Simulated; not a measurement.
**Fermi surface of InHg (R-3m)**

```yaml
crystal:
  lattice:
    - [1.78908, 1.03292, 4.24892]
    - [-1.78908, 1.03292, 4.24892]
    - [0.00000, -2.06585, 4.24892]
  atoms:
    - { symbol: In, position: [0.50000, 0.50000, 0.50000] }
    - { symbol: Hg, position: [0.00000, 0.00000, 0.00000] }
```

Computed, not measured; unless marked otherwise by LDA, all-electron LAPW, scalar-relativistic. k mesh 14×14×14, fine mesh 20×20×20, Fermi-Dirac smearing of 0.100 eV, basis error target 1 meV/atom. The cell was relaxed by PAW under this functional.

Levels and slopes are solved on a 20×20×20 mesh, and each state is taken as quadratic over its cell.

(1) What is the density of states at the Fermi level, and which bare Sommerfeld coefficient follows?

(2) What Drude plasma energy and σ/τ do the band velocities give?

(3) Which bands cross the Fermi level, and what do they carry?

(4) Map the plane k₃ = 0 of the mesh: how many bands lie under the Fermi level at each point, counted from the least on the plane?

(5) On PAW files the program sums the optical response inside the mesh cells, interband lines and its own Drude term. Where does ε₁ rise through zero (a sharp plasmon if ε₂ is small there), and how much light is reflected?

(6) What does PAW give for the same cell?

Results:

(1) N(E_F) = 0.4 states/eV/atom (both spins), so γ = (π²/3) k_B² N(E_F) = 0.944 mJ/(mol-atom K²) without electron-phonon or spin-fluctuation enhancement.

(2) (ħω_p,α)² = (e²/ε₀VN_k) Σ_nkσ (∂E/∂k_α)² δ(E − E_F) gives ħω_p = (9.48, 9.48, 10.04) eV along x, y, z, and σ/τ = ε₀ω_p² = 18.4×10²⁰ Ω⁻¹m⁻¹s⁻¹ along x. Weighted by the density of states, the mean Fermi speed is 1.41×10⁶ m/s; the surface has an area of 19.6 Å⁻² for each spin direction.

(3) 

| band | filled part | N (states/eV/cell) | speed (10⁶ m/s) | 5th to 95th percentile | area (Å⁻²) | filling |
| --- | --- | --- | --- | --- | --- | --- |
| 1 | 0.99 | 0.0997 | 1.33 | 0.81 to 1.76 | 2.29 | nearly full |
| 2 | 0.40 | 0.42 | 1.44 | 0.73 to 1.90 | 10.5 | partly filled |
| 3 | 0.11 | 0.281 | 1.41 | 0.93 to 1.80 | 6.84 | partly filled |

(4) k₁ runs to the right and k₂ upwards, each from −½ to ½ with 0 in the middle (the axes needn't be at right angles):
```
33332211111111122333
33322211111111111223
33222211111111111123
32222211111111111112
22222111111111111112
11111111111111111111
11111110011111111111
11111110111111111111
11111111111111111111
11111111111111111111
11111111111111111111
11111111111110111111
11111111111100111111
11111111111111111111
22111111111111112222
32111111111111122222
33211111111111122223
33221111111111122233
33332211111111122333
33333211111111123333
```

(5) 

```json
{"Fine mesh": "20, 20, 20", "Window top": "30 eV", "Line width": "0.1 eV", "Drude damping": "0.1 eV", "ε₁ rises through zero at x": "9.41 eV", "ε₂ there x": "0.98", "ε₁ rises through zero at z": "9.05, 10.62 eV", "ε₂ there z": "1.15, 1.06", "Plasma energy (x, y, z)": "9.451, 9.451, 9.935 eV", "Reflectivity at 1 eV, x-polarised": "0.9476", "Reflectivity at 2 eV, x-polarised": "0.7478", "Reflectivity at 3 eV, x-polarised": "0.7546"}
```

The plasma energy here is the program's own sum at the run's smearing; it differs from the value above by up to 1 %, through mesh and smearing.

(6) N(E_F) = 0.401 states/eV/atom and ħω_p,x = 9.48 eV.

Caveats: no spin-orbit coupling on heavy atoms; filled d bands lie too high at this level, so their transitions start too early; these sums move with the mesh, by several per cent and more for small sheets; frozen-core PAW files fitted under PBE, their cores solved anew for the functional of the run.

Timing: of two timed runs behind this (LDA band structure; inputs of 2 atoms), the shorter needed 11 min of wall time and the longer 21 min, on one thread of Arm Neoverse V2. Launch command: `dft run input.yaml --threads 1 --pin off --max-ram 3072MiB --backend cpu --events-out ev --progress --plain --runs-dir out`. The hosts were shared with other jobs. The program was a development build.
